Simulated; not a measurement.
In2Au:

```
Au In
1.0
     0.00000    3.25100    3.25100
     3.25100    0.00000    3.25100
     3.25100    3.25100    0.00000
Au In
1 2
Direct
  0.00000 0.00000 0.00000
  0.75000 0.75000 0.75000
  0.25000 0.25000 0.25000
```

Base run:

```yaml
Program: an electronic-structure code
Functional: PBE
Potentials_or_basis: built-in PAW
Cutoff: "420 eV (not typed: the program's choice for these potentials)"
k_mesh: 5 × 5 × 5
Occupations: fermi-dirac, width 0.05 eV
Spin: spin-orbit coupling, no magnetisation
```

Its results: band gap on the k mesh none (metal or under the smearing width); pressure 5.2 GPa.

Q: The run is repeated on the same cell with these changes: functional from PBE to LDA. What comes out?

A: Band gap on the k mesh none (metal or under the smearing width); pressure -1.5 GPa.

LDA binds more tightly than PBE, so the same cell stands under less pressure.

Caveats: the PAW data sets come from PBE, with cores solved anew for the run's functional, which leaves a small shift of forces and pressure (some runs).

Timing: of two timed runs behind this (inputs of 3 atoms), the shorter took 31 s of wall time and the longer 66 s, on 2 threads of Arm Neoverse V1 or Intel Xeon 6975P-C (Granite Rapids). The hosts were shared with other jobs. The program was a development build.
